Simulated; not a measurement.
## NbRu: the effect of functional

The system is NbRu.

```xyz
2
Lattice="2.9799 0.0000 0.0000 0.0000 2.9799 0.0000 0.0000 0.0000 3.3573" Properties=species:S:1:pos:R:3 pbc="T T T"
Ru    1.4899    1.4899    1.6787
Nb    0.0000    0.0000    0.0000
```

The cell isn't the ideal one: volume scaled by 0.98.

Alike in all runs:

- Program: an electronic-structure code
- Task: single point
- Potentials or basis: built-in PAW
- k mesh: 9 × 9 × 8
- Occupations: fermi-dirac, width 0.05 eV
- Spin: no spin polarisation

| functional | cutoff | pressure (GPa) |
| --- | --- | --- |
| LDA | 420 eV (not typed: the program's choice for these potentials) | 5.2 |
| PBEsol | 420 eV (not typed: the program's choice for these potentials) | 10.4 |
| r2SCAN | 500 eV (not typed: the program's choice for these potentials) | ? |

Task: What does the run with functional r2SCAN give?

Result: Pressure 15.9 GPa.

Caveats: the PAW data sets come from PBE, with cores solved anew for the run's functional, which leaves a small shift of forces and pressure.

Wall time of the runs with 2 atoms in the input: PBEsol single point, 1.3 s; LDA single point, 1.6 s; r2SCAN single point, 3.2 s. They ran on 2 threads of Intel Xeon at 2.7 GHz. This isn't a like-for-like benchmark. The hosts were shared, and the program was a development build.
